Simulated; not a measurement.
**LiO: the effect of target pressure**

Crystal: LiO.

```
O Li
1.0
     2.67161    0.00000    0.00000
     0.00000    2.67161    0.00000
     0.00000    0.00000    2.13188
O Li
1 1
Direct
  0.50000 0.50000 0.50000
  0.00000 0.00000 0.00000
```

The cell comes from a database or a generator and needn't be the stable form of this composition.

Alike in all runs:

- Program: an electronic-structure code
- Task: relaxation of cell and atoms
- Functional: r2SCAN
- Potentials or basis: built-in PAW
- Cutoff: 500 eV (not typed: the program's choice for these potentials)
- k mesh: 10 × 10 × 12
- Occupations: fermi-dirac, width 0.05 eV
- Spin: no spin polarisation

Each run relaxes the cell or the atoms first.

```tsv
target pressure	relaxed volume (Å³/atom)
0 GPa	7.15
2 GPa	7.02
5 GPa	6.86
10 GPa	6.62
20 GPa	6.24
30 GPa	?
```

Question: What does the run with target pressure 30 GPa give?

Answer: Relaxed volume 5.95 Å³/atom.

Worked out: In Murnaghan's law V^(-B') rises as a straight line in P. The other rows fit best with B' = 3.8, V0 = 7.15 Å³/atom and B0 = 113 GPa, which gives 5.95 Å³/atom at 30 GPa, against the run's 5.95.

Caveats: the plane-wave basis is chosen anew once the cell has moved, so the energies of steps on either side of that aren't comparable; an odd number of electrons without spin polarisation forces a metal; a magnetic or distorted state may lie lower; the PAW data sets come from PBE, with cores solved anew for the run's functional, which leaves a small shift of forces and pressure; the volume moved by over 15 % (some runs).

Timing: 6 timed runs behind this (r2SCAN cell relaxation; inputs of 2 atoms) needed 13 to 15 s of wall time each (median 14 s), on 2 threads of Arm Neoverse V1. Launch command: `dft run input.yaml --threads 2 --pin off --max-ram 5632MiB --backend cpu --events-out ev --progress --plain --runs-dir out`. The hosts were shared with other jobs. The program was a development build.
